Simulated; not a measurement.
**Point defect: In vacancy in In2O3**

Level of theory: DFT PBE, scalar-relativistic, plane waves, PAW. Run with 420 eV cutoff, 2×2×2 k-mesh, shifted by half a step, Gaussian smearing of 0.01 eV, collinear spin.

Host crystal, relaxed:

```xyz
10
Lattice="2.7876 1.6094 4.9190 -2.7876 1.6094 4.9190 0.0000 -3.2189 4.9190" Properties=species:S:1:pos:R:3 pbc="T T T"
In    0.0000    0.0000    9.4858
In    0.0000    0.0000   12.6498
In    0.0000    0.0000    5.2713
In    0.0000    0.0000    2.1073
O    -1.9609   -0.1775    6.1488
O     0.8267    1.7869    6.1488
O     1.1342   -1.6094    6.1488
O     1.9609    0.1775    8.6083
O    -1.1342    1.6094    8.6083
O    -0.8267   -1.7869    8.6083
```

Supercell of 40 atoms, rows in host cell vectors: -1 1 1; 1 -1 1; 1 1 -1. Atoms relax at the host's cell from a start displaced at random by 0.05 Å near the defect, so other minima may exist. The cell is small, so energies carry finite-size errors of tenths of an eV. The host's Kohn–Sham gap is 0.96 eV. Atoms are taken from and returned to the elements' standard states. Charged cells are corrected for image charges with the computed static dielectric tensor (mean 14.2) and aligned with the host's potential at far atoms (alignment terms reach 1.80 eV; the program doubts the alignment in some charges, where it is up to 1.80 eV). No band-filling term is added, and the Fermi level counts from the host's valence band top.

Starting moments were lost in some runs.

Defect: In vacancy at (0.643, 0.643, 0.643) of the host cell.

What is the formation energy of the neutral defect?

8.34 eV.

Does the neutral defect carry a moment, and how do its surroundings relax?

It changes the cell's moment by 3.00 μB. The nearest neighbours before are 3 O at 2.16 Å, 3 O at 2.29 Å; after relaxation the atoms near the site are 1 O at 2.38 Å, 1 O at 2.39 Å, 1 O at 2.40 Å, 2 O at 2.43 Å, 1 O at 2.44 Å, 1 In at 2.94 Å; the largest move is 0.25 Å.

Charges +1, 0, -1, -2, -3 were computed. Which is stable where in the gap?

Among the charges computed the stable one is 0 at the valence band top, changing to -1 at 0.30 eV, changing to -2 at 0.72 eV. In charge +1, -3 the extra carrier would gain by moving to a band edge of the host, so it isn't bound in the gap. Levels between neighbouring charges: (+1/0) -0.03 eV, (0/-1) 0.30 eV, (-1/-2) 0.72 eV, (-2/-3) 1.04 eV.

Cost: 8 of the runs behind this needed 4 s to 6.7 min of wall time each (median 4 min), on 1 to 4 threads of Arm Neoverse V1 or Arm Neoverse V2 (where recorded). Among them: PBE single point (40 atoms), 4 s on 4 threads; PBE relaxation (5 runs, 39 atoms), 3.9 to 6.7 min each on 4 threads. Launch command of the longest: `dft run input.yaml --threads 4 --pin off --max-ram 10240MiB --backend cpu --events-out ev --progress --plain --runs-dir out`. The times give a sense of scale, and aren't a controlled comparison. Some machines were shared with other jobs. The program was a development build.
